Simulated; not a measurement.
Structure: HgO (P3_221) from a database structure, at its r2SCAN+rVV10 minimum. It is trigonal, P3_221 (No. 154); a = 3.567 Å, c = 8.743 Å in the conventional setting, 16.06 Å³ an atom. Around Hg lie 2 O at 2.04 Å; around O lie 2 Hg at 2.04 Å.

```cif
data_structure
_symmetry_space_group_name_H-M 'P3_221'
_symmetry_Int_Tables_number 154
_cell_length_a 3.5670
_cell_length_b 3.5670
_cell_length_c 8.7430
_cell_angle_alpha 90.000
_cell_angle_beta 90.000
_cell_angle_gamma 120.000
_cell_volume 96.34
loop_
_atom_site_label
_atom_site_type_symbol
_atom_site_symmetry_multiplicity
_atom_site_Wyckoff_symbol
_atom_site_fract_x
_atom_site_fract_y
_atom_site_fract_z
_atom_site_occupancy
Hg1 Hg 3 a 0.75841 0.75841 0.00000 1
O1 O 3 b 0.46209 0.46209 0.50000 1
```

3 runs of the program on this cell differ in the functional (and in the settings that go with it). Levels are in eV from each run's valence top; v1 is the last filled band, c1 the first empty one.

Run A, mean stress -4.0 GPa (compression positive):
```
point     v5     v3     v1    c1    c2    c3
    Γ  -1.77  -0.49  -0.18  1.28  3.36  3.36
    M  -2.16  -0.83  -0.44  3.17  3.93  4.01
    K  -2.14  -1.04  -0.60  4.28  4.54  4.54
    A  -1.48  -0.55  -0.19  1.92  1.92  3.94
```

Run B, mean stress +1.5 GPa (compression positive):
```
point     v5     v3     v1    c1    c2    c3
    Γ  -1.77  -0.69  -0.23  3.13  5.67  5.67
    M  -2.22  -0.92  -0.50  5.51  6.30  6.59
    K  -2.18  -1.24  -0.58  6.97  7.16  7.16
    A  -1.44  -0.68  -0.21  4.02  4.02  6.19
```

Run C, mean stress +1.7 GPa (compression positive):
```
point     v5     v3     v1    c1    c2    c3
    Γ  -1.74  -0.54  -0.19  1.59  3.91  3.91
    M  -2.13  -0.84  -0.45  3.78  4.55  4.61
    K  -2.09  -1.07  -0.58  4.91  5.17  5.17
    A  -1.44  -0.58  -0.19  2.32  2.32  4.65
```

**Question.** Match the runs to LDA, r2SCAN, PBE0.

**Answer.** A is LDA, B is PBE0, C is r2SCAN. In order of the gap: LDA 1.27, r2SCAN 1.59, PBE0 3.13 eV.

The values are computed, spin-unpolarised, and not measurements.

Spin-orbit coupling is left out; in compounds of Pb, Bi, Tl or Hg it can lower a gap by up to about 1 eV, split its edges or invert the bands.

The stress of a hybrid is loosely converged in these runs.

The meshes of the hybrids are coarse, so their gaps aren't converged to the digits shown.

Cost: 6 timed runs behind this (inputs of 6 atoms) needed 6 to 82 s of wall time each (median 28 s), on 4 threads of Arm Neoverse V2. Of these: LDA single point, 6 s; PBE band structure, 9.1 s; r2SCAN single point, 14 s; PBE0 single point, 67 s; r2SCAN+rVV10 relaxation, 82 s. Launch command: `dft run input.yaml --threads 4 --pin off --max-ram 5529MiB --backend cpu --events-out ev --progress --plain --runs-dir out`. The times give a sense of scale, and aren't a controlled comparison. The hosts were shared, and the program was a development build.
